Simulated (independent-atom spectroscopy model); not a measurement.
# Characterising YNi2 on paper

What would one expect for YNi2? Wanted: its core-loss edges, its thin-foil X-ray spectrum, its X-ray refractive index and its electron mean free paths.

The numbers are computed with independent-atom spectroscopy model (version 2): independent atoms, textbook formulas over atomic cross sections; no chemical shifts or fine structure; level and line energies, yields and scattering factors come from tables.

**1. What is given**

```
formula          : YNi2
density          : 7.434 g/cm³ (from a measured cell)
molar mass       : 206.29 g/mol
atoms per volume : 65.1 per nm³
```

| element | atoms (%) | mass (%) |
| --- | --- | --- |
| Y | 33.3 | 43.1 |
| Ni | 66.7 | 56.9 |

**2. Energy-loss signals**

Model: core-loss signal of a thin specimen = atoms x partial cross section (first Born, Dirac-Hartree-Slater continuum), each subshell from its own tabulated edge; single scattering, no white lines; K, p, d and f edges from 35 to 3200 eV, the lower partner alone where a pair is split widely.

The inputs of this calculation:

```json
{
  "elements": ["Y", "Ni"],
  "counts": [1, 2],
  "density": 7.434,
  "beam_energy": 300,
  "collection_angle": 50,
  "window": 100
}
```

Units: density in g/cm³, beam_energy in keV, collection_angle in mrad, window in eV.

The script writes no log. Its result record:

```text
{
  "status": "converged",
  "edge_element": ["Ni", "Y", "Y", "Ni", "Y"],
  "edge_name": ["M23", "M45", "M23", "L23", "L3"],
  "edge_energy [eV]": [66.2, 155.8, 298.8, 852.7, 2080.0],
  "edge_cross_section [b]": [29142.0, 45704.0, 5657.6, 2266.0, 219.29],
  "edge_signal [% of strongest]": [100.0, 78.417, 9.7071, 7.7758, 0.37625]
}
```

Spectrum (EELS), without widths or background.

```
Ni M23 66.20       100 ################################
 Y M45 155.8      78.4 ###############################
 Y M23 298.8      9.71 ####################
Ni L23 852.7      7.78 ###################
   Y L3 2080     0.376 ####
```
(bars on a logarithmic scale, % of the strongest)

**3. EDX spectrum in the electron microscope**

Model: thin-foil X-ray emission: photons = atoms x relativistic binary-encounter-Bethe cross section (averaged denominator) with Coster-Kronig feeding x tabulated yield and branching; no absorption or detector response; main K, L (from Ca) and M (from Gd) lines over 0.5 percent, close pairs merged.

The inputs of this calculation:

```json
{
  "elements": ["Y", "Ni"],
  "counts": [1, 2],
  "density": 7.434,
  "beam_energy": 200.0,
  "range_end": 10
}
```

Units: density in g/cm³, beam_energy in keV, range_end in keV.

The script writes no log. Its result record:

```text
{
  "status": "converged",
  "line_element": ["Ni", "Ni", "Ni", "Ni", "Ni", "Y", "Y", "Y", "Y", "Y", "Ni", "Ni"],
  "line_name": ["Ll", "Ln", "La1+2", "Lb1", "Lb3+4", "Ll", "Ln", "La1+2", "Lb1", "Lb3+4", "Ka1+2", "Kb1+3"],
  "line_energy [keV]": [0.7429, 0.7601, 0.8511, 0.8683, 0.94, 1.6864, 1.7619, 1.9224, 1.9959, 2.0678, 7.4723, 8.2647],
  "line_intensity [% of strongest]": [6.9485, 1.7636, 93.369, 25.69, 4.9727, 2.0856, 0.77277, 53.107, 22.648, 3.3696, 100.0, 13.562]
}
```

Spectrum (EDX); heights are relative areas.

```
   Ni Lℓ 0.7429      6.95 ##
   Ni Lη 0.7601      1.76 #
Ni Lα1+2 0.8511      93.4 ##############################
  Ni Lβ1 0.8683      25.7 ########
Ni Lβ3+4 0.9400      4.97 ##
     Y Lℓ 1.686      2.09 #
     Y Lη 1.762     0.773 
  Y Lα1+2 1.922      53.1 #################
    Y Lβ1 1.996      22.6 #######
  Y Lβ3+4 2.068      3.37 #
 Ni Kα1+2 7.472       100 ################################
 Ni Kβ1+3 8.265      13.6 ####
```
(% of the strongest)

**4. δ and β against photon energy**

Model: refractive index n = 1 - delta + i beta from Henke atomic scattering factors, independent atoms (rough under about 100 eV); 1/e length of the intensity, critical angle sqrt(2 delta) where beta is under 0.3 delta.

The inputs of this calculation:

```json
{
  "elements": ["Y", "Ni"],
  "counts": [1, 2],
  "density": 7.434,
  "photon_energy": [52.6, 91.84, 238.0, 242.0, 913.0, 1253.6, 1486.7, 6403.8, 6930.3]
}
```

Units: density in g/cm³, photon_energy in eV.

The script writes no log. Its result record:

```text
{
  "status": "converged",
  "delta": [0.11124, 0.041891, 0.0098782, 0.0097211, 0.0011096, 0.00078704, 0.00057866, 3.3715e-05, 2.8592e-05],
  "beta": [0.062364, 0.037371, 0.0088053, 0.0085335, 0.00074226, 0.00028067, 0.0001564, 1.7048e-06, 1.2721e-06],
  "attenuation_length [um]": [0.030077, 0.028747, 0.04708, 0.047776, 0.14559, 0.28041, 0.42433, 9.0372, 11.191],
  "critical_angle [deg]": ["-", "-", "-", "-", "-", "-", 1.9492, 0.47049, 0.43327],
  "electron_density [1/A^3]": 2.0618
}
```

As a table, with the wavelength and the ratio β/δ:

| energy (eV) | λ (nm) | δ | β | β/δ | 1/e length (μm) |
| --- | --- | --- | --- | --- | --- |
| 52.600 | 23.57 | 0.111 | 0.0624 | 0.56 | 0.0301 |
| 91.840 | 13.50 | 0.0419 | 0.0374 | 0.89 | 0.0287 |
| 238.00 | 5.209 | 0.00988 | 0.00881 | 0.89 | 0.0471 |
| 242.00 | 5.123 | 0.00972 | 0.00853 | 0.88 | 0.0478 |
| 913.00 | 1.358 | 0.00111 | 7.42e-04 | 0.67 | 0.146 |
| 1253.6 | 0.9890 | 7.87e-04 | 2.81e-04 | 0.36 | 0.280 |
| 1486.7 | 0.8340 | 5.79e-04 | 1.56e-04 | 0.27 | 0.424 |
| 6403.8 | 0.1936 | 3.37e-05 | 1.70e-06 | 0.051 | 9.04 |
| 6930.3 | 0.1789 | 2.86e-05 | 1.27e-06 | 0.044 | 11.2 |

**5. How far electrons travel**

Model: electron mean free paths: inelastic by TPP-2M with the stated gap parameter, elastic and transport from Dirac partial-wave cross sections of free atoms, attenuation length as the inelastic path times 1 - 0.738 albedo.

The inputs of this calculation:

```json
{
  "elements": ["Y", "Ni"],
  "counts": [1, 2],
  "density": 7.434,
  "electron_energy": [133.0, 200.0, 500.0, 520.0, 700.0, 2000.0, 3000.0, 8000.0],
  "valence_electrons": 23,
  "tpp_gap_parameter": 0.0
}
```

Units: density in g/cm³, electron_energy in eV, tpp_gap_parameter in eV.

The script writes no log. Its result record:

```text
{
  "status": "converged",
  "inelastic [nm]": [0.50539, 0.59988, 1.0388, 1.0669, 1.3142, 2.9125, 4.0283, 9.0545],
  "elastic [nm]": [0.26777, 0.31851, 0.51286, 0.52381, 0.61471, 1.1161, 1.4307, 2.7563],
  "transport [nm]": [0.79114, 0.8994, 1.9095, 1.9945, 2.7744, 10.841, 19.419, 87.457],
  "albedo": [0.3898, 0.40011, 0.35234, 0.3485, 0.32143, 0.21176, 0.1718, 0.093818],
  "attenuation_length [nm]": [0.36, 0.42275, 0.76868, 0.79253, 1.0025, 2.4573, 3.5176, 8.4276],
  "plasmon_energy [eV]": 26.22
}
```

| energy (eV) | inelastic (nm) | elastic (nm) | transport (nm) | 3 × attenuation length (nm) |
| --- | --- | --- | --- | --- |
| 133.0 | 0.505 | 0.268 | 0.791 | 1.08 |
| 200.0 | 0.600 | 0.319 | 0.899 | 1.27 |
| 500.0 | 1.04 | 0.513 | 1.91 | 2.31 |
| 520.0 | 1.07 | 0.524 | 1.99 | 2.38 |
| 700.0 | 1.31 | 0.615 | 2.77 | 3.01 |
| 2000 | 2.91 | 1.12 | 10.8 | 7.37 |
| 3000 | 4.03 | 1.43 | 19.4 | 10.6 |
| 8000 | 9.05 | 2.76 | 87.5 | 25.3 |

**6. Summary of results**

| quantity | value |
| --- | --- |
| strongest loss edge | Ni M23, 66.20 eV |
| strongest thin-foil line | Ni Kα1+2, 7.472 keV |
| δ, β at 6930.3 eV | 2.86e-05, 1.27e-06 |
| 1/e length at 6930.3 eV | 11.2 μm |
| critical angle there | 0.433° |
| inelastic path at 700.0 eV | 1.31 nm |
| attenuation length there | 1.00 nm |
| free-electron plasmon energy | 26.2 eV |

In words: In the loss spectrum the strongest is Ni M23 at 66.20 eV; Ni gives 55 % of the summed signal with 67 % of the atoms. In the thin-foil spectrum the strongest is Ni Kα1+2 at 7.472 keV; Ni gives 75 % of the summed signal with 67 % of the atoms. Ni Lα1+2 follows closely at 93 %. From 52.60 to 6930.3 eV the 1/e length grows by a factor of 370. Three attenuation lengths at 700.0 eV make 3.0 nm, the depth that gives 95 % of the signal at normal exit. Above that the inelastic path grows about as energy to the power 0.79. These are estimates from free-atom data; close to edges a real sample differs.
